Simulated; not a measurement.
Crystal: BaRuO3.

```xyz
5
Lattice="4.0637 0.0000 0.0000 0.0000 4.0637 0.0000 0.0000 0.0000 4.0637" Properties=species:S:1:pos:R:3 pbc="T T T"
Ba    0.0000    0.0000    0.0000
Ru    2.0318    2.0318    2.0318
O     0.0000    2.0318    2.0318
O     2.0318    0.0000    2.0318
O     2.0318    2.0318    0.0000
```

The cell is a database's computed one.

| Quantity | Value |
| --- | --- |
| Program | unnamed code |
| Task | single point |
| Functional | PBEsol |
| Potentials or basis | built-in PAW |
| Cutoff | 420 eV (not typed: the program's choice for these potentials) |
| k mesh | 7 × 7 × 7 |
| Occupations | fermi-dirac, width 0.05 eV |
| Spin | no spin polarisation |

On this cell: pressure -11.0 GPa; largest force zero by symmetry; band gap on the k mesh none (metal or under the smearing width).

The same run follows on a disturbed copy (atoms moved at random, drawn with an rms of 0.05 Å):

```
CELL_PARAMETERS angstrom
4.06367 0.00000 0.00000
0.00000 4.06367 0.00000
0.00000 0.00000 4.06367
ATOMIC_POSITIONS crystal
Ba 0.99573 0.01426 0.00264
Ru 0.48875 0.50691 0.50613
O 0.98886 0.49673 0.49867
O 0.50404 0.99076 0.49700
O 0.50760 0.50328 0.00816
```

Question: What does the disturbed cell give?

Answer: The energy (extrapolated to zero smearing) moves by +8.0 meV/atom; pressure -10.5 GPa; largest force 0.548 eV/Å; band gap on the k mesh none (metal or under the smearing width).

Forces on the atoms (eV/Å):
```
Ba  -0.069 -0.147  0.038
Ru   0.215 -0.252 -0.069
O    0.313 -0.006  0.121
O   -0.210  0.486  0.140
O   -0.249 -0.081 -0.230
```

Stress tensor (GPa, compression positive):
```
-10.94  -0.08   0.05
 -0.08  -9.91   0.06
  0.05   0.06 -10.55
```

Caveats: the PAW data sets come from PBE, with cores solved anew for the run's functional, which leaves a small shift of forces and pressure.

Run times: of two timed runs behind this (PBEsol single point; inputs of 5 atoms), the shorter took 2 s of wall time and the longer 27 s, on 2 threads of Arm Neoverse V2. Launch command: `dft run input.yaml --threads 2 --pin off --max-ram 5632MiB --backend cpu --events-out ev --progress --plain --runs-dir out`. The hosts were shared with other jobs. The program was a development build.
